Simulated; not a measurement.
A 3-atom cell of GeI₂ started from a crystallographic database, relaxed with r2SCAN+rVV10, was run in a plane-wave code under altered settings. All numbers are computed, without spin polarisation but where a row says otherwise.

```
CELL_PARAMETERS angstrom
4.22443 0.00000 0.00000
-2.11221 3.65846 0.00000
0.00000 0.00000 6.88331
ATOMIC_POSITIONS crystal
Ge 0.00000 0.00000 0.00000
I 0.33333 0.66667 0.25372
I 0.66667 0.33333 0.74628
```

The base run's other keys:
```yaml
kpoints:
  mp_grid: { grid: [6, 6, 2] }
hamiltonian:
  xc: hse06
scf:
  occupations: { method: fixed }
  n_extra_bands: 4
```

It takes 17 iterations with 2093 plane waves at 420 eV and 14 k points, and leaves a mean stress of +0.72 GPa. The gap over this mesh is 2.610 eV. It ran on 4 threads of Arm Neoverse V1, on a shared host.

Outcomes, with energy and stress as changes against the base:
```
                                  setting    outcome  ΔF (meV/atom)  Δ mean stress (GPa)  gap on the mesh (eV)  iterations  wall time
PBE hybrid, exx coeff 0.75, omega 0.1 1/Å  converged              –                 -1.3                 4.960          23       32 s
   PBE hybrid, exx coeff 0.75, unscreened  converged              –                 -1.1                 6.088          23       32 s
    PBE hybrid, exx coeff 1.0, unscreened  converged              –                 -1.6                 7.594          26       36 s
        scf.mixing.preconditioner: kerker  converged            0.0                  0.0                 2.610          18       26 s
```
A dash marks a value that wasn't obtained or can't be compared. Stress is positive in compression. The base took 26 s. The base's mesh is coarse for a hybrid, so its own values aren't converged.

- PBE hybrid, exx coeff 0.75, omega 0.1 1/Å. That is 75 % exact exchange, screened with ω = 0.1 1/Å, against HSE06's 25 % screened at 0.208 1/Å. The mean stress moves by -1.3 GPa and the gap on the mesh by +2.350 eV (to 4.960). Totals of different functionals aren't comparable. The program warns that on this mesh the truncation of the exchange isn't bounded, so part of the change can be an error of the mesh.
- PBE hybrid, exx coeff 0.75, unscreened. That is 75 % exact exchange, at all ranges, against HSE06's 25 % screened at 0.208 1/Å. The mean stress moves by -1.1 GPa and the gap on the mesh by +3.478 eV (to 6.088). Totals of different functionals aren't comparable.
- PBE hybrid, exx coeff 1.0, unscreened. That is 100 % exact exchange, at all ranges, against HSE06's 25 % screened at 0.208 1/Å. The mean stress moves by -1.6 GPa and the gap on the mesh by +4.984 eV (to 7.594). Totals of different functionals aren't comparable.

Within 1 meV an atom, 0.1 GPa and 0.005 eV of the base stay: scf.mixing.preconditioner: kerker.

No spin-orbit coupling is included; it can move band edges with weight on the heavy atoms by tenths of an eV.

The program warns that its thresholds are loose for a hybrid's stress.

The meshes of the hybrids are coarse, so their gaps aren't converged to the digits shown.
